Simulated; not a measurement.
# Na on a Cd site in CdTe, calculated

Level of theory: PBE, collinear spin where a state has unpaired electrons to hold, scalar-relativistic; plane waves to 420 eV (PAW set soft_2), k-mesh 2×2×2 shifted by half a step.

The relaxed host crystal (Kohn–Sham gap 0.58 eV over the whole zone):

```yaml
crystal:
  lattice:
    - [0.00000, 3.31002, 3.31002]
    - [3.31002, 0.00000, 3.31002]
    - [3.31002, 3.31002, 0.00000]
  atoms:
    - { symbol: Cd, position: [0.00000, 0.00000, 0.00000] }
    - { symbol: Te, position: [0.25000, 0.25000, 0.25000] }
```

Supercell of 32 atoms, rows of the matrix [[1,1,1],[1,-3,1],[1,1,-3]] times the cell vectors; Na on a Cd site at (0.000, 0.000, 0.000) in fractions of the cell above. Atoms are relaxed at the host's cell; charged cells sit in a uniform background.

The defect was relaxed in the charges 0, -1. Distances from the Na atom (Å), by shell of the perfect crystal:

| shell | perfect crystal | state A | state B |
| --- | --- | --- | --- |
| 4 Te | 2.87 | 3.01 | 2.97 |

| state | moment of the cell (μB) | moment on Na (μB) | gap of the cell on the mesh (eV) | carriers |
| --- | --- | --- | --- | --- |
| A | 1.00 | 0.01 | 0.00 | in a band of the host or near its edge |
| B | 0.00 | 0.00 | 2.14 | none in the bands |

On this mesh the host's own supercell has a gap of 2.17 eV.

Problem. Which state has which charge?

Solution. A has charge 0; B has charge -1.

At charge 0 a carrier lies in a band of the host or at its edge (levels aligned by the semicore states), so it isn't shown to be bound to the defect (semilocal functionals spread carriers too far and can miss a bound one), and no level is taken from that state.

Problem. Where are the charge-transition levels, and which charge is stable?

Solution. No transition between neighbouring charges can be given. Lowest charge for a Fermi level at mid gap: -1, at the conduction band bottom: -1 (among the charges 0, -1). With the Fermi level at the valence band top the state -1 costs 0.44 eV, and 0.15 eV with the Fermi level at mid gap, which lies 0.29 eV above the valence band top; atoms are taken from and to the elements' standard states.

No formation energy is given for the neutral state, since the neutral cell holds a carrier in a band.

Caveats: semilocal functionals make gaps too small, which shifts levels too; small supercell, so energies and levels can be off by tenths of an eV; the atoms kept the symmetry of the start, so a distorted state could lie lower; the program doubts the potential alignment, as is usual in cells this small.

Time and hardware: 6 of the runs behind this needed 1.8 s to 5.2 min of wall time each (median 22 s), on 8 threads of Arm Neoverse V1. Among them: PBE cell relaxation (2 atoms), 2.3 s; PBE phonon run, 13 s; PBE single point (32 atoms), 31 s; PBE relaxation (2 runs, 32 atoms), 59 s to 5.2 min each. Launch command: `dft run input.yaml --threads 8 --pin off --max-ram 16384MiB --backend cpu --events-out ev --progress --plain --runs-dir out`. The times give a sense of scale, and aren't a controlled comparison. The machines were shared, and the program was a development build.
